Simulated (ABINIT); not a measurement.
Write the native input for ABINIT 10.8.3 (patched build) that does the following.

```yaml
Task: single point
Functional: PBEsol
Potentials_or_basis: PseudoDojo NC SR PBEsol v0.4.1 standard
Cutoff: 1143 eV
k_mesh: 8 × 8 × 8
Occupations: fermi-dirac, width 0.05 eV
Spin: no spin polarisation
```

NbRu:

```
Ru Nb
1.0
     3.18400    0.00000    0.00000
     0.00000    3.18400    0.00000
     0.00000    0.00000    3.18400
Ru Nb
1 1
Direct
  0.50359 0.50824 0.50945
  0.00849 0.99990 0.00095
```

The cell isn't the ideal one: atoms moved at random, drawn with an rms of 0.05 Å.

These files were run (other wordings do the same):

run.abi

```
# Pseudopotentials
pp_dirpath "./"
pseudos "Ru.upf, Nb.upf"

# Structure
acell 3*1.0 Angstrom
rprim
     3.1840000000     0.0000000000     0.0000000000
     0.0000000000     3.1840000000     0.0000000000
     0.0000000000     0.0000000000     3.1840000000
ntypat 2
znucl 44 41
natom 2
typat 1 2
xred
     0.5035880000     0.5082400000     0.5094450000
     0.0084900000    -0.0000960000     0.0009510000
chkprim 0
chksymtnons 0
tolsym 1.0e-6

# Plane-wave basis
ecut 42.0

# k points
kptopt 1
ngkpt 8 8 8
nshiftk 1
shiftk 0.0 0.0 0.0

# Exchange and correlation
ixc -116133

# Bands and occupations
nband 19
occopt 3
tsmear 0.00183747

# SCF cycle
nstep 100
tolvrs 1.0e-10

# Output
iomode 3
prtwf 0
prtden 0
prteig 0
prtebands 0
enunit 1
```

Potentials or basis: PseudoDojo NC SR PBEsol v0.4.1 standard.

Command:

```console
$ abinit run.abi > log 2>&1
```

It gave:

```
Pressure                                              : -9.3 GPa
Largest force                                         : 0.071 eV/Å
Band gap on the k mesh                                : none (metal or under the smearing width)
Valence electrons inside the program's atomic spheres : Ru 12.89; Nb 9.34
```

Wall time 6.7 min on 1 thread of Arm Neoverse V2 (shared host), peak memory 0.27 GiB.
